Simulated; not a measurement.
Cu2O (Cuprite):

```xyz
6
Lattice="4.2600 0.0000 0.0000 0.0000 4.2600 0.0000 0.0000 0.0000 4.2600" Properties=species:S:1:pos:R:3 pbc="T T T"
Cu    3.1950    1.0650    3.1950
Cu    3.1950    3.1950    1.0650
Cu    1.0650    3.1950    3.1950
Cu    1.0650    1.0650    1.0650
O     2.1300    2.1300    2.1300
O     0.0000    0.0000    0.0000
```

- Program: an electronic-structure code
- Task: relaxation of cell and atoms
- Functional: LDA
- Potentials or basis: built-in PAW
- Cutoff: 420 eV (not typed: the program's choice for these potentials)
- k mesh: 6 × 6 × 6
- Occupations: fermi-dirac, width 0.05 eV
- Spin: no spin polarisation

At the start: volume 12.88 Å³/atom.

Problem. How do energy, volume and symmetry change on relaxing?

Solution. It ends after 7 steps and the volume is 12.06 Å³/atom (-6.4 %); space group Pn-3m (No. 224, to 0.05 Å).

The path:
```tsv
step	energy change (eV)	largest force (eV/Å)	volume (Å³)
1	0.0000	0.0000	77.31
2	-0.1073	0.0000	74.87
3	-0.1509	0.0000	72.17
4	-0.1504	0.0000	72.47
5	-0.1391	0.0000	72.47
6	-0.1396	0.0000	72.34
7	-0.1390	0.0000	72.34
```

Final structure:
```
CELL_PARAMETERS angstrom
4.16662 0.00000 0.00000
0.00000 4.16662 0.00000
0.00000 0.00000 4.16662
ATOMIC_POSITIONS crystal
Cu 0.75000 0.25000 0.75000
Cu 0.75000 0.75000 0.25000
Cu 0.25000 0.75000 0.75000
Cu 0.25000 0.25000 0.25000
O 0.50000 0.50000 0.50000
O 0.00000 0.00000 0.00000
```

Caveat: the plane-wave basis is chosen anew once the cell has moved, so the energies of steps on either side of that aren't comparable; the pressure holds a Pulay correction of +0.5 GPa for the finite cutoff; the PAW data sets come from PBE, with cores solved anew for the run's functional, which leaves a small shift of forces and pressure.

Run time: the LDA cell relaxation behind this (6 atoms in its input) took 10 s (wall time) on 2 threads of Intel Xeon Platinum 8581C (Emerald Rapids), with a peak memory of 0.45 GiB. Launch command: `dft run input.yaml --threads 2 --pin off --max-ram 5120MiB --backend cpu --events-out ev --progress --plain --runs-dir out`. The host was shared, so the time is rough. The program was a development build.
